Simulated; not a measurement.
A run of the program:

input.yaml

```yaml
crystal:
  lattice:
    - [-1.83, 1.83, 5.45]
    - [1.83, -1.83, 5.45]
    - [1.83, 1.83, -5.45]
  atoms:
    - { symbol: Hg, position: [0.889, 0.889, 0.0] }
    - { symbol: Hg, position: [0.111, 0.111, 0.0] }
    - { symbol: F, position: [0.677, 0.677, 0.0] }
    - { symbol: F, position: [0.323, 0.323, 0.0] }
hamiltonian:
  xc: { exchange: pbe, correlation: pbe, exx: { coeff: 0.25, omega: 0.4 } }
  pseudopotentials: { kind: paw }
kpoints:
  mp_grid: { grid: [5, 5, 5] }
scf:
  occupations: { method: fermi_dirac, width: 0.05 }
output:
  forces: true
  stress: true
  eigenvalues: true
  write_density: true
  write_potential: true
  elf: true
  volumetric_format: npy
```

Potentials or basis: built-in PAW.

Launch:

```sh
$ dft run input.yaml --threads 2 --pin off --max-ram 5632MiB --backend cpu --events-out ev --progress --plain --runs-dir out
```

Hardware: 2 threads of Arm Neoverse V1, on a shared host.

Problem. Estimate the wall time of this run.

Solution. Wall time 46 s on 2 threads of Arm Neoverse V1, with other jobs on the host, peak memory 1.9 GiB. Counts: scf iterations 14, plane waves 1407, k points 18, bands 33.
